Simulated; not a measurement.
## YP: pressure against volume

YP, Fm-3m, a = 5.670 Å. The structure is a COD entry; whether it is the stable form wasn't checked. The program: PBE, PAW, 420 eV, Γ-centred 14×14×14 mesh on 2 atoms, Gaussian smearing 0.10 eV; no spin polarisation. Symmetry fixes shape and atoms, so the cell is only scaled; pressure is positive in compression.

| V (Å³/atom) | P (GPa) |
| --- | --- |
| 20.052 | ? |
| 20.736 | 9.67 |
| 21.420 | 5.97 |
| 22.103 | 2.76 |
| 22.787 | 0.00 |
| 23.470 | -2.39 |
| 24.154 | -4.45 |
| 25.065 | -6.77 |

Problem. Take V0 = 22.787 Å³/atom, fit the third-order Birch–Murnaghan form to the other rows, and predict the missing pressure.

Solution. With the Eulerian strain f = ½[(V0/V)^(2/3) − 1] and y = P/[3f(1 + 2f)^(5/2)], the form is the line y = B0 + 1.5 B0 (B0′ − 4) f. Rows (f, y): 0.03245, 84.9; 0.02105, 85.3; 0.01026, 85.2; -0.00975, 85.8; -0.01905, 85.8; -0.03077, 86.0. Means f = 0.0006983, y = 85.500; Σ(Δf)² = 0.003003, ΣΔfΔy = -0.05078; the slope is their ratio. y = 85.51 − 16.91 f GPa, so B0 = 85.5 GPa and B0′ = 4 + 2 × (-16.91)/(3 × 85.51) = 3.87. At V = 20.052, f = 0.04449, y = 84.76 and P = 14.00 GPa. The run gave 13.97 GPa, so the fit is 0.03 GPa too high, a small miss on the scale of the series.

Wall-clock times with 2 atoms in the input, where recorded: PBE single point (7 runs), 3 to 4.6 s each; PBE cell relaxation, 15 s. They ran on one thread of Arm Neoverse V1. This isn't a like-for-like benchmark. The hosts were shared with other jobs. The program was a development build.
